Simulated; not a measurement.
**NaPH3NO3, one structure, two calculations**

Cell: a Materials Project structure (computed, not necessarily an observed phase), taken as it stands.

Space group P6_3 (No. 173); a = 5.8063, c = 6.1411 Å, γ = 120.00°.

```csv
site,Wyckoff,site symmetry,x,y,z
Na,2a,3..,0.0000,0.0000,0.9993
H,6c,1,0.4918,0.6468,0.6625
P,2b,3..,0.3333,0.6667,0.3076
N,2b,3..,0.3333,0.6667,0.6018
O,6c,1,0.1480,0.7731,0.2500
```

One atom of each set is listed.

First run. Method: Kohn–Sham DFT, PBE, plane waves and PAW, scalar-relativistic, 420 eV cutoff, Γ-centred 5×5×4 k-points, Fermi–Dirac smearing 0.02 eV.

```csv
site,V_zz (10²¹ V/m²),η
Na,-0.010,0.00
H,2.36,0.02
P,6.48,0.00
N,0.014,0.00
O,8.19,0.10
```

Second run. The same atoms and settings, except that the functional is r2SCAN and the cutoff is 500 eV.

Task: What does the second run give?

Result: 

| site | V_zz | η | change of V_zz |
| --- | --- | --- | --- |
| Na | -0.021 | 0.00 | -0.01 |
| H | 2.28 | 0.02 | -0.08 |
| P | 6.82 | 0.00 | +0.34 |
| N | -0.030 | 0.00 | -0.04 |
| O | 8.33 | 0.11 | +0.14 |

The largest change of V_zz is on P, from 6.48 to 6.82. In per cent, |V_zz| changes by -3 on H, +5 on P, +2 on O (all sites that start above 0.5).

The lattice is static: at room temperature NH₃ may turn and average the couplings of its hydrogen.
For the second run: At this cell the principal stresses reach 5 GPa in size with r2SCAN, which can matter for small gradients. The largest force is 0.6 eV/Å, so the atoms aren't at the calculated equilibrium and relaxing them would move these values.

Cost: of two timed runs behind this (inputs of 18 atoms), the shorter took 14 s of wall time and the longer 29 s, on one thread of Intel Xeon Platinum 8488C (Sapphire Rapids). Launch command: `dft run input.yaml --threads 1 --pin off --max-ram 2560MiB --backend cpu --events-out ev --progress --plain --runs-dir out`. The hosts were shared, and the program was a development build.
